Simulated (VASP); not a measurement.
Write an ASE script for VASP 6.6.1 that does the following.

* Task: single point
* Functional: PBE
* Potentials or basis: VASP PAW PBE potentials, release 64 (Co, H)
* Cutoff: 520 eV
* k mesh: 12 × 12 × 12
* Occupations: gaussian, width 0.05 eV
* Spin: collinear spin, ferromagnetic start
* Starting moments: [2.0, 0.0] μB
* Further INCAR settings: ALGO = Fast; EDIFF = 1.00e-07; NBANDS = 16

Crystal: CoH.

```
Co H
1.0
     0.00000    1.84296    1.84296
     1.84296    0.00000    1.84296
     1.84296    1.84296    0.00000
Co H
1 1
Direct
  0.00000 0.00000 0.00000
  0.50000 0.50000 0.50000
```

The cell comes from a database or a generator and needn't be the stable form of this composition.

One way to write it, as run:

run.py

```python
from ase.calculators.vasp import Vasp
from ase.dft.bandgap import bandgap
from ase.spacegroup import crystal

atoms = crystal(
    ['Co', 'H'],
    basis=[[0.0, 0.0, 0.0], [0.5, 0.0, 0.0]],
    spacegroup=225,
    setting=1,
    cellpar=[3.68592342, 3.68592342, 3.68592342, 90.0, 90.0, 90.0],
    primitive_cell=True,
)
atoms.set_initial_magnetic_moments([2.0, 0.0])
calc = Vasp(
    directory='calc',
    xc='pbe',
    pp='PBE',
    setups='materialsproject',
    prec='Accurate',
    encut=520,
    ediff=1e-07,
    ismear=0,
    sigma=0.05,
    lreal=False,
    lasph=True,
    nelm=100,
    algo='Fast',
    isif=2,
    lwave=False,
    lcharg=False,
    ispin=2,
    lorbit=11,
    lmaxmix=4,
    kpts=[12, 12, 12],
    gamma=True,
    nbands=16,
)
atoms.calc = calc

print('energy (eV):', atoms.get_potential_energy())
print('free energy (eV):', atoms.get_potential_energy(force_consistent=True))
print('forces (eV/A):')
print(atoms.get_forces())
print('stress (eV/A^3, Voigt):', atoms.get_stress())
print('Fermi level (eV):', calc.get_fermi_level())
print('moment (muB):', atoms.get_magnetic_moment())
print('site moments (muB):', atoms.get_magnetic_moments())
gap, top, bottom = bandgap(calc)
print('band gap (eV):', gap, 'from (spin, k, band)', top, 'to', bottom)
```

Potentials or basis: VASP PAW PBE potentials, release 64 (Co, H).

Launch:

```console
$ python run.py
```

It gave:

```
Pressure                                              : 2.2 GPa
Band gap on the k mesh                                : none (metal or under the smearing width)
Net moment                                            : 1.16 μB per cell
Site moments                                          : Co +1.19; H -0.01 μB
Valence electrons inside the program's atomic spheres : Co 8.37; H 0.55
```

It took 17 s on 1 thread of Intel(R) Xeon(R) 6975P-C (Granite Rapids), on a shared host, peak memory 0.14 GiB.
